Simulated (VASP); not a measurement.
CuCl:

```
CELL_PARAMETERS angstrom
3.91000 0.00000 0.00000
-1.95500 3.38616 0.00000
0.00000 0.00000 6.42000
ATOMIC_POSITIONS crystal
Cu 0.33333 0.66667 0.00000
Cu 0.66667 0.33333 0.50000
Cl 0.33333 0.66667 0.38500
Cl 0.66667 0.33333 0.88500
```

| Quantity | Value |
| --- | --- |
| Program | VASP 6.6.1 |
| Task | relaxation of cell and atoms |
| Functional | PBEsol |
| Potentials or basis | VASP PAW PBE potentials, release 64 (Cu, Cl) |
| Cutoff | 600 eV |
| k mesh | 9 × 9 × 4 |
| Occupations | gaussian, width 0.03 eV |
| Spin | no spin polarisation |

At the start: pressure -5.7 GPa; volume 21.25 Å³/atom.

Task: How do energy, volume and symmetry change on relaxing?

Result: Over 15 steps the energy falls by 56.9 meV/atom and the volume is 18.59 Å³/atom (-12.5 %); space group P6_3mc (No. 186, to 0.05 Å).

The path:
| step | energy change (eV) | largest force (eV/Å) | pressure (GPa) | volume (Å³) |
| --- | --- | --- | --- | --- |
| 1 | 0.0000 | 0.0280 | -5.73 | 85.00 |
| 2 | -0.2089 | 0.1304 | -1.09 | 75.99 |
| 3 | -0.2139 | 0.1496 | -0.01 | 74.62 |
| 4 | -0.2138 | 0.1524 | 0.15 | 74.42 |
| 5 | -0.2201 | 0.0968 | 0.20 | 74.24 |
| 6 | -0.2214 | 0.0460 | 0.27 | 74.10 |
| 7 | -0.2214 | 0.0509 | 0.24 | 74.11 |
| 8 | -0.2226 | 0.0417 | 0.00 | 74.44 |
| 9 | -0.2231 | 0.0285 | -0.47 | 75.02 |
| 10 | -0.2237 | 0.0267 | -0.48 | 75.01 |
| 11 | -0.2252 | 0.0203 | -0.47 | 74.95 |
| 12 | -0.2269 | 0.0059 | -0.42 | 74.83 |
| 13 | -0.2271 | 0.0005 | -0.38 | 74.79 |
| 14 | -0.2277 | 0.0017 | 0.15 | 74.27 |
| 15 | -0.2277 | 0.0015 | -0.03 | 74.36 |

Final structure:
```
Cu Cl
1.0
     3.72296    0.00000    0.00000
    -1.86148    3.22418    0.00000
     0.00000    0.00000    6.19455
Cu Cl
2 2
Direct
  0.33333 0.66667 0.00876
  0.66667 0.33333 0.50876
  0.33333 0.66667 0.37624
  0.66667 0.33333 0.87624
```

Caveat: the PAW data sets were made with another functional, which shifts forces and pressure a little; the volume moved by -13 % from the deposited cell, more than functionals usually miss.

Timing: the PBEsol cell relaxation behind this (4 atoms in its input) took 9.2 min on one MPI rank of Intel Xeon Platinum 8259CL (Skylake/Cascade Lake). Launch command: `mpirun -np 1 vasp_std > vasp.out`. The host was shared with other jobs, which can slow a run.
